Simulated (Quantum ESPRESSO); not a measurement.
## B2W under changes of volume

One of the cells (8.030 Å³/atom); the others are scaled copies at fixed shape and fractional positions:

```
W B
1.0
     3.02000    0.00000    0.00000
    -1.51000    2.61540    0.00000
     0.00000    0.00000    3.05000
W B
1 2
Direct
  0.00000 0.00000 0.00000
  0.66667 0.33333 0.50000
  0.33333 0.66667 0.50000
```

| Property | Result |
| --- | --- |
| Program | Quantum ESPRESSO 7.5 |
| Functional | LDA |
| Potentials or basis | GBRV 1.5 LDA |
| Cutoff | 762 eV |
| Density cutoff | 6095 eV |
| k mesh | 10 × 10 × 9 |
| Occupations | fermi-dirac, width 0.05 eV |
| Spin | no spin polarisation |

```tsv
volume (Å³/atom)	energy over the lowest point (meV/atom)	pressure (GPa)
7.548	?	?
7.709	101.82	43.8
7.870	63.14	33.3
8.030	34.52	23.7
8.191	14.98	15.1
8.351	3.73	7.2
8.512	0.00	0.1
```

Task: What does the run at 7.548 Å³/atom give?

Result: Energy over the lowest point 151.53 meV/atom; pressure 55.3 GPa.

Worked out: A Birch-Murnaghan fit of order 3 (a polynomial in V^(-2/3)) to the other rows has its minimum at 8.52 Å³/atom, just outside them, with B0 = V·E''(V) = 364 GPa and B' = 3.8 at fixed shape and positions, which overstates the stiffness. It gives 151.57 meV/atom at 7.548 Å³/atom, against the run's 151.53, and -dE/dV = 55.3 GPa, against 55.3.

Energies are extrapolated to zero smearing.

Run times: 7 timed runs behind this (LDA single point; inputs of 3 atoms) took 12 to 13 s of wall time each (median 13 s), on 2 MPI ranks of Arm Neoverse V1. Launch command: `OMP_NUM_THREADS=1 mpirun -n 2 pw.x -nk 2 -in pw.in > pw.out`. The hosts were shared with other jobs, which can slow a run.
